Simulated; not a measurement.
A plane-wave DFT run (scalar-relativistic PAW potentials unless the input names others): input and command.

```yaml
crystal:
  lattice:
    - [3.8601906157, 0.0, 0.0]
    - [0.0, 5.459133922, 0.0]
    - [0.0, 0.0, 24.7902859235]
  atoms:
    - { symbol: In, position: [0.5, 0.5, 0.3428762389] }
    - { symbol: P, position: [0.5, 0.0, 0.3428762389] }
    - { symbol: In, position: [0.0, 0.0, 0.4207331589] }
    - { symbol: P, position: [0.0, 0.5, 0.4207331589] }
    - { symbol: In, position: [0.5, 0.5, 0.5062183649] }
    - { symbol: P, position: [0.5, 0.0, 0.5007638678] }
    - { symbol: In, position: [0.0, 0.0, 0.5728198378] }
    - { symbol: P, position: [0.0, 0.5, 0.5777915622] }
    - { symbol: "N", position: [0.3333333333, 0.6666666667, 0.5994791218] }
basis:
  ecutwfc: "50 eV"
kpoints:
  mp_grid: { grid: [8, 6, 1] }
hamiltonian:
  xc: pbesol
scf:
  occupations: { method: gaussian, width: 0.1 }
  max_iter: 100
output:
  forces: true
  eigenvalues: true
efield:
  axis: 3
  dipole_correction: true
  ramp_width: 0.04
```

```bash
dft run input.yaml --threads 4 --pin off --max-ram 10240MiB --backend cpu --events-out ev --progress --plain --runs-dir out
```

Abridged log:
```
Pseudopotentials: kind: paw
Pseudopotential: In, paw, valence charge 13, recommended cutoff 420 eV (normal)
Pseudopotential: P, paw, valence charge 5, recommended cutoff 420 eV (normal)
Pseudopotential: N, paw, valence charge 5, recommended cutoff 420 eV (normal)
Functional definition: PBEsol
Crystal: 9 atoms, lattice volume = 522.413 Å³
Basis set: ecut = 50 eV, 419 PW (Γ), exchange–correlation on 18×30×120 points (8 copies of the dense FFT grid, shifted against one another)
Bands: 48, of which v1, the nominal top of the filled ones, is band 39 counted from 1 (38 counted from 0)
Symmetry: 1 space group operations
Space group: P1 (ITA 1), of the structure as read, at distance tolerance 8.1e-5 Å
k-points: 26 of 48 (time reversal used)
Initial density: superposition of atomic densities (neutral atoms: chi_scale 0, normalization atom), corrected by the library's trained network
Initial wavefunctions: pseudopotential atomic-orbital guess
Functional: x = pbesol(κ = 0.804, μ = 0.12345679), c = pbesol(β = 0.046)
SCF iter   1: F=—  HF=-24586.420780 eV  |F-HF|=—  |Δ(HF+E_count)|=         —  Δρ=5.76e-1  dr2=4.56e3  ethr=1.77e-3  p=0.001 e·Å  D=3.80e-4 V/Å  ΔV_dip=-0.01 eV  dr2_dipole=9.33e-1  V_vac-E_F(+/−)=-2.87/-2.87 eV  ⟨swp⟩=16.5  Hψ=10188  notcnv=0
efield: sawtooth ramp at fractional position 0.9512 (placed from the atoms, in the widest stretch of the axis that holds none; the zero of the levels goes with the place), width 0.0400; the density the first Hamiltonian is built on has a dipole p = 0.001 e·Å; the dipole correction subtracts the counter field D = 3.80e-4 V/Å, which shifts the + side's vacuum level by -0.01 eV against the − side's; the planar-averaged density in the ramp window peaks in size at 3.0e-4 e/Å³
SCF iter   2: F=—  HF=-23490.206487 eV  |F-HF|=—  |Δ(HF+E_count)|=    1.10e3  Δρ=1.32e-1  dr2=1.71e2  ethr=1.77e-3  p=0.414 e·Å  D=1.44e-1 V/Å  ΔV_dip=-3.56 eV  dr2_dipole=3.47e0  V_vac-E_F(+/−)=5.37/9.14 eV  ⟨swp⟩=16.7  Hψ=16646  notcnv=0  defer=63
SCF iter   3: F=—  HF=-23435.551755 eV  |F-HF|=—  |Δ(HF+E_count)|=    5.47e1  Δρ=2.68e-2  dr2=4.36e1  ethr=1.77e-3  p=-0.233 e·Å  D=-8.05e-2 V/Å  ΔV_dip=2.00 eV  dr2_dipole=2.15e0  V_vac-E_F(+/−)=33.29/31.54 eV  ⟨swp⟩=12.2  Hψ=8350  notcnv=0  defer=95
SCF iter   4: F=—  HF=-23426.696183 eV  |F-HF|=—  |Δ(HF+E_count)|=    8.86e0  Δρ=9.59e-3  dr2=1.12e1  ethr=1.77e-3  p=-0.074 e·Å  D=-2.57e-2 V/Å  ΔV_dip=0.64 eV  dr2_dipole=3.09e-1  V_vac-E_F(+/−)=24.74/24.27 eV  ⟨swp⟩=7.7  Hψ=4364  notcnv=0  defer=69
SCF iter   5: F=—  HF=-23423.487485 eV  |F-HF|=—  |Δ(HF+E_count)|=    3.21e0  Δρ=5.96e-3  dr2=5.16e0  ethr=1.77e-3  p=-0.035 e·Å  D=-1.21e-2 V/Å  ΔV_dip=0.30 eV  dr2_dipole=2.00e-1  V_vac-E_F(+/−)=19.15/18.96 eV  ⟨swp⟩=4.0  Hψ=2461  notcnv=0  defer=55
SCF iter   6: F=—  HF=-23420.939822 eV  |F-HF|=—  |Δ(HF+E_count)|=    2.55e0  Δρ=2.51e-3  dr2=3.57e-1  ethr=1.77e-3  p=0.007 e·Å  D=2.45e-3 V/Å  ΔV_dip=-0.06 eV  dr2_dipole=3.75e-2  V_vac-E_F(+/−)=10.17/10.26 eV  ⟨swp⟩=4.5  Hψ=2622  notcnv=0  defer=54
SCF iter   7: F=—  HF=-23420.801716 eV  |F-HF|=—  |Δ(HF+E_count)|=   1.38e-1  Δρ=7.00e-4  dr2=2.50e-2  ethr=4.63e-4  p=-0.003 e·Å  D=-1.03e-3 V/Å  ΔV_dip=0.03 eV  dr2_dipole=7.55e-4  V_vac-E_F(+/−)=8.19/8.19 eV  ⟨swp⟩=2.8  Hψ=2101  notcnv=0  defer=53
SCF iter   8: F=—  HF=-23420.789854 eV  |F-HF|=—  |Δ(HF+E_count)|=   1.19e-2  Δρ=2.79e-4  dr2=4.52e-3  ethr=3.24e-5  p=0.001 e·Å  D=3.48e-4 V/Å  ΔV_dip=-0.01 eV  dr2_dipole=5.09e-4  V_vac-E_F(+/−)=7.13/7.15 eV  ⟨swp⟩=2.8  Hψ=2333  notcnv=0  defer=50
   ...
SCF iter  11: F=—  HF=-23420.631396 eV  |F-HF|=—  |Δ(HF+E_count)|=   1.60e-1  Δρ=2.36e-4  dr2=1.11e-3  ethr=3.84e-8  p=0.003 e·Å  D=9.80e-4 V/Å  ΔV_dip=-0.02 eV  dr2_dipole=3.61e-4  V_vac-E_F(+/−)=7.32/7.36 eV  ⟨swp⟩=5.7  Hψ=4492  notcnv=0  defer=50
SCF iter  12: F=—  HF=-23420.631381 eV  |F-HF|=—  |Δ(HF+E_count)|=   1.56e-5  Δρ=2.22e-4  dr2=9.90e-4  ethr=3.84e-8  p=0.003 e·Å  D=9.49e-4 V/Å  ΔV_dip=-0.02 eV  dr2_dipole=3.21e-4  V_vac-E_F(+/−)=7.32/7.36 eV  ⟨swp⟩=1.0  Hψ=1200  notcnv=0  defer=50
SCF iter  13: F=—  HF=-23420.631280 eV  |F-HF|=—  |Δ(HF+E_count)|=   1.00e-4  Δρ=6.93e-5  dr2=6.45e-5  ethr=3.84e-8  p=0.002 e·Å  D=6.00e-4 V/Å  ΔV_dip=-0.01 eV  dr2_dipole=1.50e-5  V_vac-E_F(+/−)=7.32/7.35 eV  ⟨swp⟩=2.9  Hψ=2331  notcnv=0  defer=50
SCF iter  14: F=—  HF=-23420.631292 eV  |F-HF|=—  |Δ(HF+E_count)|=   1.20e-5  Δρ=9.68e-5  dr2=2.01e-4  ethr=3.84e-8  p=0.001 e·Å  D=3.09e-4 V/Å  ΔV_dip=-0.01 eV  dr2_dipole=6.86e-5  V_vac-E_F(+/−)=7.32/7.35 eV  ⟨swp⟩=3.0  Hψ=2371  notcnv=0  defer=50  recentre
SCF iter  15: F=—  HF=-23420.631271 eV  |F-HF|=—  |Δ(HF+E_count)|=   2.10e-5  Δρ=1.48e-5  dr2=3.16e-6  ethr=3.84e-8  p=0.002 e·Å  D=5.37e-4 V/Å  ΔV_dip=-0.01 eV  dr2_dipole=7.20e-7  V_vac-E_F(+/−)=7.32/7.35 eV  ⟨swp⟩=2.6  Hψ=2249  notcnv=0  defer=50
SCF iter  16: F=—  HF=-23420.631271 eV  |F-HF|=—  |Δ(HF+E_count)|=   4.53e-7  Δρ=3.41e-6  dr2=2.02e-7  ethr=4.10e-9  p=0.001 e·Å  D=5.15e-4 V/Å  ΔV_dip=-0.01 eV  dr2_dipole=6.67e-8  V_vac-E_F(+/−)=7.32/7.35 eV  ⟨swp⟩=2.6  Hψ=2222  notcnv=0  defer=50
SCF iter  17: F=—  HF=-23420.631271 eV  |F-HF|=—  |Δ(HF+E_count)|=   9.47e-9  Δρ=2.94e-6  dr2=1.72e-7  ethr=1.30e-10  p=0.002 e·Å  D=5.28e-4 V/Å  ΔV_dip=-0.01 eV  dr2_dipole=5.28e-8  V_vac-E_F(+/−)=7.32/7.35 eV  ⟨swp⟩=20.8  Hψ=8594  notcnv=0
SCF iter  18: F=-23420.631271 eV  HF=-23420.631271 eV  |F-HF|=7.69e-8  |Δ(HF+E_count)|=   1.04e-8  Δρ=1.79e-6  dr2=6.49e-8  ethr=1.30e-10  p=0.002 e·Å  D=5.27e-4 V/Å  ΔV_dip=-0.01 eV  dr2_dipole=2.00e-8  V_vac-E_F(+/−)=7.32/7.35 eV  ⟨swp⟩=2.0  Hψ=3542  notcnv=0
SCF 1 converged in 18 iterations: F = -23420.631271 eV  dr2 = 6.49e-8
SCF converged after 18 iterations
Free energy (F): -23420.631271 eV
Harris-Foulkes:  -23420.631271 eV  (|F-HF|=7.69e-8)
Internal energy: -23420.584195 eV  (E = F + TS)
E sigma→0 (E₀):  -23420.607733 eV
Entropy (-TS):   -0.047076 eV (-5.231 meV/atom)
Fermi energy:    1.015617 eV
Dipole field:    D = 0.000410 V/Å  (p = 0.001182 e·Å, saw-weighted, corrected)
Work function:   Φ+ = 7.3241 eV (in doubt: plateau slope 9.6e-2 eV/Å)   Φ− = 7.3514 eV (in doubt: plateau slope 8.5e-2 eV/Å)
Levels:          The Fermi level and band energies are counted from a zero that moves with the ramp; work functions are not
Vacuum region:   at the solve's end the planar-averaged density reaches 3.57e-4 e/Å³ inside the ramp window [0.9108, 0.0315] (bound 1e-5 e/Å³)
--- Forces (eV/Å), atoms counted from 1 ---
  atom   1  In    -0.00149896     0.01974597     1.09919372
  atom   2  P     -0.16778399     0.07928941     2.58160239
  atom   3  In     0.16050341    -0.16280026    -2.59576542
  atom   4  P      0.13502043    -0.00937577    -4.25000135
  atom   5  In    -2.28978985     2.38369992     9.82130942
  atom   6  P      0.10315133    -0.35138427     4.13084432
  atom   7  In     3.34656376    -5.29128900    -2.07438852
  atom   8  P    -15.66347191   -11.34951904    -9.92348077
  atom   9  N     14.38061257    14.68055587     1.19356325
```

Q: Find the fault.

A: The fault is a cutoff far too low (basis.ecutwfc: 420 → "50 eV", the first being the value of the sound run). Setting it back cures it. The log, from which this was withheld above, says: «Warning: basis.ecutwfc = 50 eV is below the records' recommended 420 eV, and the density's cutoff is lower with it unless basis.ecutrho_ratio is high enough to keep the records' density cutoff: compare with a run at a higher cutoff» «WARN: efield: at this solve's end the planar-averaged density reaches 3.57e-4 e/Å³ inside the ramp window [0.9108, 0.0315] (bound 1e-5 e/Å³); the window's nearer edge stands 7.72 Å from this solve's nearest atom along the axis. Its work functions, free energy, forces, stress, dipole, levels and responses can be off …» The run converged all the same, with an energy at zero smearing 224.0 eV/atom above the reference's, largest force 21.740 eV/Å, no gap on the mesh, so convergence alone doesn't show that an input is right. A reference run on usual settings, whose relaxation ended at this geometry, converged, and the end of its own relaxation has largest force 1.841 eV/Å (on an atom or along a direction that it held fixed), no gap on the mesh.

It took 3.4 s on 4 threads of Arm Neoverse V1 (shared host), peak memory 0.31 GiB.